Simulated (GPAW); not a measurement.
# HgSe (F-43m) in GPAW: a series of runs

One crystal, HgSe, is run at these levels: M06-L+D4, vdW-DF2, PBE, TASK, BLYP; tasks: equation of state, band structure.

All numbers are computed with GPAW 26.7.0; they aren't measurements. Logs are shortened: lines on timing, memory, paths and dates and some standing lists are left out, and cuts for length are marked. The log counts tension as positive stress, the text compression.

**1. Starting point**

It takes space group F-43m (No. 216, cubic). The conventional cell has a = 6.078 Å, b = 6.078 Å, c = 6.078 Å, α = 90.00°, β = 90.00°, γ = 90.00°. Around Hg (site symmetry -43m) lie 4 Se at 2.63 Å. Around Se (site symmetry -43m) lie 4 Hg at 2.63 Å.

**2. Equation of state, M06-L+D4**

The input, run.py:

```python
from ase.calculators.mixing import SumCalculator
from ase.eos import EquationOfState
from ase.io import Trajectory, read
from ase.units import GPa
from dftd4.ase import DFTD4
from gpaw import GPAW, PW

atoms = read('HgSe.xyz')

traj = Trajectory('eos.traj', 'w')
volumes, energies = [], []
for x in [0.94, 0.96, 0.98, 1.0, 1.02, 1.04, 1.06]:
    a = atoms.copy()
    a.set_cell(atoms.cell * x**(1 / 3), scale_atoms=True)
    calc = GPAW(mode=PW(600),
                xc='M06-L',
                kpts={'size': (6, 6, 6), 'gamma': True},
                occupations={'name': 'fermi-dirac', 'width': 0.05},
                nbands=18,
                convergence={'density': 1e-05, 'energy': 1e-05},
                maxiter=150,
                txt=f'eos-{x:.2f}.txt')
    a.calc = SumCalculator([calc, DFTD4(method='m06l')])
    energies.append(a.get_potential_energy())
    volumes.append(a.get_volume())
    p = -a.get_stress()[:3].mean() / GPa
    calc.write(f'eos-{x:.2f}.gpw')
    traj.write(a)
    print(f'{x:.2f} {volumes[-1]:10.4f} A^3 {energies[-1]:14.6f} eV {p:9.3f} GPa', flush=True)

v0, e0, B = EquationOfState(volumes, energies, eos='birchmurnaghan').fit()
print(f'V0 = {v0:.4f} A^3, E0 = {e0:.6f} eV, B0 = {B / GPa:.2f} GPa')
```

The input, HgSe.xyz:

```xyz
2
Lattice="0.0000000000 3.0390000000 3.0390000000 3.0390000000 0.0000000000 3.0390000000 3.0390000000 3.0390000000 0.0000000000" Properties=species:S:1:pos:R:3 pbc="T T T"
Hg     0.0000000000      0.0000000000      0.0000000000
Se     4.5585000000      4.5585000000      4.5585000000
```

Potentials or basis: GPAW PAW data sets (gpaw-data 1.2.1), pw.

The run is started by

```console
> OMP_NUM_THREADS=1 python run.py
```

The program printed:

```text
__  _  _
 | _ |_)|_||  |
 |__||  | ||/\| - 26.7.0

Input parameters:
  mode=PW(ecut=600.0),
  convergence={'density': 1e-05, 'energy': 1e-05},
  kpts=MonkhorstPack(size=(6, 6, 6), gamma=True),
  maxiter=150,
  nbands=18,
  occupations=Occupations(name='fermi-dirac', width=0.05),
  xc=XC(name='M06-L')

Diagonalizing LCAO Hamiltonian
Converting LCAO to pw mode

                     Se

       Hg

Atoms  # Å, Bohr magnetons
|   | symbol |        x |        y |        z |    initial magnetic moments |
|---|--------|----------|----------|----------|-----------------------------|
| 0 |     Hg | 0.000000 | 0.000000 | 0.000000 | ( 0.0000,  0.0000,  0.0000) |
| 1 |     Se | 4.465443 | 4.465443 | 4.465443 | ( 0.0000,  0.0000,  0.0000) |

Unit cell  # Å
| periodic |        x |        y |        z |  lengths |    angles |
|----------|----------|----------|----------|----------|-----------|
|      yes | 0.000000 | 2.976962 | 2.976962 | 4.210060 | 60.000000 |
|      yes | 2.976962 | 0.000000 | 2.976962 | 4.210060 | 60.000000 |
|      yes | 2.976962 | 2.976962 | 0.000000 | 4.210060 | 60.000000 |

Number of symmetries: 24
Symmetry operations  # r_c * U_cc + t_c -> r_c
|    | kind |            matrix            |
|----|------|------------------------------|
|  0 |  E   |  1, 0, 0,  0, 1, 0,  0, 0, 1 |
|  1 |  σ   |  1, 0, 0,  0, 0, 1,  0, 1, 0 |
|  2 |  σ   |  1, 0,-1,  0, 1,-1,  0, 0,-1 |
|  3 |  C3  |  1, 0,-1,  0, 0,-1,  0, 1,-1 |
|  4 |  C3  |  1,-1, 0,  0,-1, 1,  0,-1, 0 |
|  5 |  σ   |  1,-1, 0,  0,-1, 0,  0,-1, 1 |
|  6 |  σ   |  0, 1, 0,  1, 0, 0,  0, 0, 1 |
|  7 |  C3  |  0, 1, 0,  0, 0, 1,  1, 0, 0 |
|  8 |  C2  |  0, 1,-1,  1, 0,-1,  0, 0,-1 |
|  9 |  S4  |  0, 1,-1,  0, 0,-1,  1, 0,-1 |
| 10 |  C3  |  0, 0, 1,  1, 0, 0,  0, 1, 0 |
| 11 |  σ   |  0, 0, 1,  0, 1, 0,  1, 0, 0 |
| 12 |  S4  |  0, 0,-1,  1, 0,-1,  0, 1,-1 |
| 13 |  C3  |  0, 0,-1,  0, 1,-1,  1, 0,-1 |
| 14 |  S4  |  0,-1, 1,  1,-1, 0,  0,-1, 0 |
| 15 |  C2  |  0,-1, 1,  0,-1, 0,  1,-1, 0 |
| 16 |  C3  |  0,-1, 0,  1,-1, 0,  0,-1, 1 |
| 17 |  S4  |  0,-1, 0,  0,-1, 1,  1,-1, 0 |
| 18 |  S4  | -1, 1, 0, -1, 0, 1, -1, 0, 0 |
| 19 |  C3  | -1, 1, 0, -1, 0, 0, -1, 0, 1 |
| 20 |  C3  | -1, 0, 1, -1, 1, 0, -1, 0, 0 |
| 21 |  S4  | -1, 0, 1, -1, 0, 0, -1, 1, 0 |
| 22 |  σ   | -1, 0, 0, -1, 1, 0, -1, 0, 1 |
| 23 |  C2  | -1, 0, 0, -1, 0, 1, -1, 1, 0 |

BZ-sampling:
  Number of BZ points: 216
  Number of IBZ points: 16

  Monkhorst-Pack size: [6, 6, 6]
  Monkhorst-Pack shift: [0.08333333333333333, 0.08333333333333333, 0.08333333333333333]

K-points  # in reciprocal-cell coordinates
|     |                                coordinates |     weight |
|-----|--------------------------------------------|------------|
|   0 | (  0.00000000,   0.00000000,   0.00000000) | 0.00462963 |
|   1 | (  0.16666667,   0.16666667,   0.00000000) | 0.02777778 |
|   2 | (  0.16666667,   0.16666667,   0.16666667) | 0.03703704 |
|   3 | (  0.33333333,   0.16666667,   0.16666667) | 0.05555556 |
|   4 | (  0.33333333,   0.33333333,  -0.33333333) | 0.05555556 |
|   5 | (  0.33333333,   0.33333333,   0.00000000) | 0.02777778 |
|   6 | (  0.33333333,   0.33333333,   0.16666667) | 0.11111111 |
|   7 | (  0.33333333,   0.33333333,   0.33333333) | 0.03703704 |
|   8 | (  0.50000000,   0.33333333,  -0.33333333) | 0.11111111 |
|   9 | (  0.50000000,   0.33333333,  -0.16666667) | 0.05555556 |
| ... |                                            |            |
|  15 | (  0.50000000,   0.50000000,   0.50000000) | 0.01851852 |

Plane wave coefficients: 1807
Cutoff: 600.0 eV

Spin-components: 1 (collinear spins)
Bands:           18
Projectors:      11
Spin-degeneracy: 2
Datatype:        complex128

Parallelization:
  kpt:    1
  domain: 1
  band:   1

Density:
  Valence electrons: 24.0
  Components: 1
  Grid points: [24 24 24]
  Charge: 0.0  # |e|

Potential:
  Grid points: [24 24 24]

species:
  Hg:
    name:    Mercury
    Z:       80.0
    valence: 18
    core:    62
    charge:  0.0  # [|e|]
    compensation charges:
      type: gauss
      rc: 0.41  # [Å]
      lmax: 2
    cutoffs:
      filter: 2.17  # [Å]
      core: 2.06  # [Å]
    projectors
    | kind |    occ | energy [eV] | rcut [Å] |
    |------|--------|-------------|----------|
    |   6s |  2.000 |      -6.783 |    1.307 |
    |   5p |  6.000 |     -66.572 |    1.291 |
    |   6p |  0.000 |      -1.056 |    1.291 |
    |   5d | 10.000 |      -9.891 |    1.302 |
    |    s |        |      20.429 |    1.307 |
    |    d |        |      17.320 |    1.302 |

    Using partial waves for Hg as LCAO basis

  Se:
    name:    Selenium
    Z:       34.0
    valence: 6
    core:    28
    charge:  0.0  # [|e|]
    compensation charges:
      type: gauss
      rc: 0.27  # [Å]
      lmax: 2
    cutoffs:
      filter: 1.77  # [Å]
      core: 2.67  # [Å]
    projectors
    | kind |    occ | energy [eV] | rcut [Å] |
    |------|--------|-------------|----------|
    |   4s |  2.000 |     -17.277 |    0.847 |
    |   4p |  4.000 |      -6.512 |    1.005 |
    |    s |        |       9.935 |    0.847 |
    |    p |        |      20.699 |    1.005 |
    |    d |        |       0.000 |    0.847 |

    Using partial waves for Se as LCAO basis

Reference energy: -599259.310858  # eV

eigensolver:
  PPCG
  Converge bands: occupied
  niter=2

density mixing:
  MSR1-Mixer
  Pratt-step length: 0.05
  Maximum mixing coefficient: 0.75
  Old densities: 10
  SVD Regularization: 0.005
  Good broyden scale: 1.0
  Trust region scale: 1.0
  Backstep threshold: 4.0
  History deletion threshold: 6.0
  Fourier metric: weight=20.0, sigma=0.015

occupation numbers:
  Fermi-Dirac:
    width: 0.0500  # eV

poisson solver:
  ecut: 4800.0  # eV

xc functional:
  name: M06-L with 2 nearest neighbor stencil

convergence criteria:
- Maximum integral of absolute [dens]ity change: 1e-05 electrons / valence electron
- Maximum [total energy] change in last 3 cyles: 1e-05 eV / valence electron
- Maximum integral of absolute [eigenst]ate change: 4e-08 eV^2 / valence electron
maximum number of iterations: 150

SCF iterations
|iter     | |      energy | eigst |  dens |
|---------|-|-------------|-------|-------|
|iter:   1| | -655.834095 | +2.27 |       |
|iter:   2| |  -11.177528 | +1.44 | -0.60 |
|iter:   3| |  -15.988606 | +0.04 | -1.09 |
|iter:   4| |  -15.942504 | -1.26 | -1.29 |
|iter:   5| |  -15.856184 | -2.20 | -1.37 |
|iter:   6| |  -15.933152 | -1.88 | -1.50 |
|iter:   7| |  -15.965858 | -3.18 | -1.65 |
|iter:   8| |  -16.065000 | -1.72 | -1.66 |
|iter:   9| |  -16.015973 | -2.18 | -1.92 |
|iter:  10| |  -16.025014 | -3.46 | -2.39 |
|iter:  11| |  -16.003172 | -3.35 | -2.36 |
|iter:  12| |  -15.945741 | -2.66 | -2.47 |
|iter:  13| |  -15.930713 | -2.93 | -2.78 |
|iter:  14| |  -15.927634 | -3.27 | -2.97 |
|iter:  15| |  -15.930907 | -2.59 | -3.05 |
|iter:  16| |  -15.932671 | -3.06 | -3.22 |
|iter:  17| |  -15.930985 | -4.28 | -3.23 |
|iter:  18| |  -15.930882 | -3.02 | -3.54 |
|iter:  19| |  -15.930651 | -4.46 | -3.52 |
|iter:  20| |  -15.930658c| -4.22 | -4.08 |
|iter:  21| |  -15.930642c| -5.68 | -4.03 |
|iter:  22| |  -15.930633c| -5.07 | -4.36 |
|iter:  23| |  -15.930632c| -6.82 | -4.81 |
|iter:  24| |  -15.930632c| -7.57c| -5.36c|

Converged in 24 steps
Energy contributions relative to reference atoms: (reference = -599259.310858)

Energy contributions:
  Kinetic:          71.633828
  Coulomb:         -64.854970
  Zero:             -0.186108
  External:          0.000000
  Xc:              -22.522912
  Entropy:          -0.000940
  Spinorbit:         0.000000
  ----------------------------
  Free energy:     -15.931102
  Extrapolated:    -15.930632

dipole moment: (-17.278762, -17.278762, -17.278762)  # |e|*Ang

Fermi level: 5.397
Eigenvalues  # (at kpt = [0.000, 0.000, 0.000])
| band index |      eig [eV] | occ [0-2] |
|------------|---------------|-----------|
|          0 |       -59.374 |     2.000 |
|        ... |               |           |
|          5 |        -2.416 |     2.000 |
|          6 |        -2.416 |     2.000 |
|          7 |        -1.594 |     2.000 |
|          8 |        -1.594 |     2.000 |
|          9 |         4.691 |     2.000 |
|         10 |         5.361 |     1.345 |
|         11 |         5.361 |     1.345 |
|         12 |         5.361 |     1.345 |
|         13 |        11.219 |     0.000 |
|         14 |        11.219 |     0.000 |
|         15 |        11.219 |     0.000 |
|         16 |        13.286 |     0.000 |
|         17 |        17.398 |     0.000 |

No gap
No difference between direct/indirect transitions

Stress tensor  # eV/Ang^3
|         x |         y |         z |
|-----------|-----------|-----------|
| -0.062704 | -0.000000 | -0.000000 |
| -0.000000 | -0.062704 |  0.000000 |
| -0.000000 |  0.000000 | -0.062704 |

# Writing to eos-0.94.gpw (mode='')
```

It took 8.8 min on 1 thread of Arm Neoverse V2, shared host; peak memory 0.96 GiB.

Results:

```yaml
Equilibrium_volume: outside the volumes run
```

Energy against volume, from the lowest point:
```tsv
volume (Å³/atom)	energy (meV/atom)
26.383	110.20
26.944	79.19
27.505	54.30
28.067	34.26
28.628	18.93
29.189	10.58
29.751	0.00
```

Caveat: the PAW data sets were made with another functional, which shifts forces and pressure a little. The run has no spin-orbit coupling, so splittings on Hg are missing.

**3. Band structure, vdW-DF2, spin-orbit coupling, no magnetisation**

The input, run.py:

```python
import numpy as np
from ase.dft.bandgap import bandgap
from ase.io import write
from ase.spacegroup import crystal
from gpaw import GPAW, PW
from gpaw.spinorbit import soc_eigenstates

# Hg 4a
# Se 4c
atoms = crystal(['Hg', 'Se'],
                basis=[[0.0, 0.0, 0.0],
                       [0.25, 0.25, 0.25]],
                spacegroup=216, setting=1,  # F-43m
                cellpar=[6.078, 6.078, 6.078, 90.0, 90.0, 90.0],
                primitive_cell=True)

calc = GPAW(mode=PW(600),
            xc={'name': 'vdW-DF2', 'backend': 'libvdwxc'},
            kpts={'size': (6, 6, 6), 'gamma': True},
            occupations={'name': 'fermi-dirac', 'width': 0.05},
            nbands=18,
            convergence={'density': 1e-05, 'energy': 1e-05},
            maxiter=150,
            txt='gpaw.txt')
atoms.calc = calc
energy = atoms.get_potential_energy()
forces = atoms.get_forces()
calc.write('gs.gpw')
write('result.traj', atoms)
print(f'Energy: {energy:.6f} eV')
print('Forces (eV/A):')
print(forces.round(4))
print('Fermi level:', round(calc.get_fermi_level(), 4), 'eV')
print(f'Gap: {bandgap(calc)[0]:.4f} eV, direct: {bandgap(calc, direct=True)[0]:.4f} eV')

path = atoms.cell.bandpath('GXWKGLUWLK,UX', npoints=60, eps=1e-4)
bs_calc = calc.fixed_density(kpts=path, symmetry='off', nbands=30,
                             convergence={'bands': 'CBM+6.0', 'eigenstates': 1e-6}, txt='bands.txt')
bs = bs_calc.band_structure()
bs.write('bs.json')
print(f'Gap on the path: {bandgap(bs_calc)[0]:.4f} eV')

soc = soc_eigenstates(bs_calc, theta=90, phi=45)
np.savetxt('soc_bands.dat', soc.eigenvalues(), fmt='%.4f')
mesh = soc_eigenstates('gs.gpw', theta=90, phi=45)
np.savetxt('soc_mesh.dat', mesh.eigenvalues(), fmt='%.4f')
print('Fermi level with spin-orbit coupling:', round(mesh.fermi_level, 4), 'eV')
```

Potentials or basis: GPAW PAW data sets (gpaw-data 1.2.1), pw.

The run is started by

```console
> OMP_NUM_THREADS=1 python run.py
```

Run time: 33 s. Hardware: 1 thread of Arm Neoverse V2, shared host; peak memory 0.3 GiB.

The run converged. Its results:

| Item | Value |
| --- | --- |
| Free energy | -248.8970 eV |
| Band gap along the path | none (metal or under the smearing width) |

Levels at the corners of the path, in eV from the Fermi level:
```tsv
point	band 21	band 22	band 23	band 24	band 25	band 26	band 27	band 28
Γ	-0.27	-0.27	-0.01	-0.01	-0.01	-0.01	4.45	4.45
X	-2.41	-2.41	-2.35	-2.35	2.70	2.70	2.80	2.80
W	-3.00	-2.66	-2.57	-2.44	3.46	3.67	4.86	4.96
K	-3.09	-2.87	-2.00	-1.91	2.79	2.87	4.30	4.31
Γ	-0.27	-0.27	-0.01	-0.01	-0.01	-0.01	4.45	4.45
L	-1.17	-1.17	-0.94	-0.94	1.00	1.00	5.81	5.81
U	-3.09	-2.87	-2.00	-1.91	2.79	2.87	4.30	4.31
W	-3.00	-2.66	-2.57	-2.44	3.46	3.67	4.86	4.96
L	-1.17	-1.17	-0.94	-0.94	1.00	1.00	5.81	5.81
K	-3.09	-2.87	-2.00	-1.91	2.79	2.87	4.30	4.31
U	-3.09	-2.87	-2.00	-1.91	2.79	2.87	4.30	4.31
X	-2.41	-2.41	-2.35	-2.35	2.70	2.70	2.80	2.80
```

Caveat: spin-orbit coupling was added after a scalar SCF, so levels and gaps hold it while energy, forces, pressure and moments don't; this program's spin-orbit splittings come out too wide for heavy elements; the PAW data sets were made with another functional, which shifts forces and pressure a little.

(Continued in part 2 of 2.)
